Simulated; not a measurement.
Runs of the program on EuZn2P2. It takes space group P-3m1 (No. 164, trigonal). The conventional cell has a = 4.064 Å, b = 4.064 Å, c = 6.911 Å, α = 90.00°, β = 90.00°, γ = 120.00°. Eu (site symmetry -3m) is surrounded by 6 P at 3.00 Å. Zn (site symmetry 3m) is surrounded by 4 P at 2.44 to 2.51 Å. P (site symmetry 3m) is surrounded by 4 Zn at 2.44 to 2.51 Å. The cell is a database's computed one.

```csv
task,level,spin,cell,cutoff (eV),points for each segment of the path,gap on the mesh (eV),pressure (GPa),moment (μB),relaxed volume (Å³/atom)
relaxation of cell and atoms,SVWN5,"collinear, ferromagnetic start",relaxed,420,-,none,0.0,6.97,18.17
relaxation of cell and atoms,r2SCAN+D3(BJ),"collinear, ferromagnetic start",relaxed,500,-,-,0.0,7.00,(a)
relaxation of cell and atoms,rPW86-PBE,"collinear, ferromagnetic start",relaxed,420,-,-,0.0,6.97,(b)
band structure,LDA,"non-collinear, ferromagnetic start, SOC",as given,420,14,none,-5.8,6.92,-
relaxation of cell and atoms,PBEsol+D4,"collinear, ferromagnetic start",relaxed,420,-,-,0.0,6.99,18.40
```

Alike in all rows: potentials or basis built-in PAW; k mesh 8 × 8 × 4; smearing fermi-dirac 0.05 eV.

Q: Fill in the values left out.

A: (a) 19.26; (b) 20.89.

Caveats: a cell with one magnetic atom can't hold antiferromagnetic order, which such compounds often take; without U or exact exchange the f levels are misplaced, which can close gaps and shift moments and volumes; the PAW data sets come from PBE, with cores solved anew for the run's functional, which leaves a small shift of forces and pressure; the plane-wave basis is chosen anew once the cell has moved, so the energies of steps on either side of that aren't comparable (some runs); spin-orbit coupling is left out, which moves the levels of the heavy elements (some runs); the magnetic or orbital state may not be the lowest (some runs); the dispersion damping was fitted for another functional or another form of the correction (some runs).

A k mesh can miss the band edges, and rows without SOC leave out spin-orbit coupling on Eu.

A gap of «none» marks a metal or a gap under the smearing width.

Runs at the PBE level aren't shown here.

Wall-clock times with 5 atoms in the input: SVWN5 cell relaxation, 51 s; PBEsol+D4 cell relaxation, 58 s; rPW86-PBE cell relaxation, 62 s; r2SCAN+D3(BJ) cell relaxation, 2 min; LDA band structure with spin-orbit coupling, 7.1 min. They ran on 2 threads of Arm Neoverse V1 or Arm Neoverse V2. Launch command: `dft run input.yaml --threads 2 --pin off --max-ram 5120MiB --backend cpu --events-out ev --progress --plain --runs-dir out`. Each time covers all that its run computed. The hosts were shared, and the program was a development build.
